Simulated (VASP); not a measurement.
Wanted: the native input for a VASP 6.6.1 run.

```
Task                   : single point
Functional             : LDA
Potentials or basis    : VASP PAW LDA potentials, release 54 (Sn_d, S)
Cutoff                 : 520 eV
k mesh                 : 3 × 7 × 6
Occupations            : gaussian, width 0.02 eV
Spin                   : no spin polarisation
Further INCAR settings : ALGO = Normal; EDIFF = 1e-06; NBANDS = 50
```

The structure of SnS lies in POSCAR:

```
SnS
1.0
   11.2000000000      0.0000000000      0.0000000000
    0.0000000000      3.9870000000      0.0000000000
    0.0000000000      0.0000000000      4.3340000000
Sn S
4 4
Cartesian
    9.8627200000      2.9902500000      3.8147868000
    6.9372800000      0.9967500000      1.6477868000
    4.2627200000      2.9902500000      2.6862132000
    1.3372800000      0.9967500000      0.5192132000
    1.6710400000      2.9902500000      2.2567138000
    3.9289600000      0.9967500000      0.0897138000
    7.2710400000      2.9902500000      4.2442862000
    9.5289600000      0.9967500000      2.0772862000
```

The input as run:

INCAR

```
PREC = Accurate
ENCUT = 520
EDIFF = 1E-6
ISMEAR = 0
SIGMA = 0.02
LREAL = False
LASPH = True
NELM = 100
ALGO = Normal
ISIF = 2
LWAVE = False
LCHARG = False
NBANDS = 50
```

KPOINTS

```
Automatic mesh
0
Gamma
  3 7 6
```

Potentials or basis: VASP PAW LDA potentials, release 54 (Sn_d, S).

The run is started by

```console
$ cat potpaw_LDA.54/Sn_d/POTCAR potpaw_LDA.54/S/POTCAR > POTCAR
$ mpirun -np 1 vasp_std > vasp.out
```

Results of the run:

```yaml
Pressure: -2.4 GPa
Largest_force: 0.049 eV/Å
Band_gap_on_the_k_mesh: 0.91 eV, indirect (least direct gap 0.95 eV)
```

Caveat: spin-orbit coupling is left out, which moves the levels of the heavy elements; an odd mesh through Γ misses points on the zone boundary, where band edges often lie.

Wall time 4 min on 1 thread of Intel(R) Xeon(R) Platinum 8259CL CPU @ 2.50GHz (Skylake/Cascade Lake), on a shared host, peak memory 0.36 GiB.
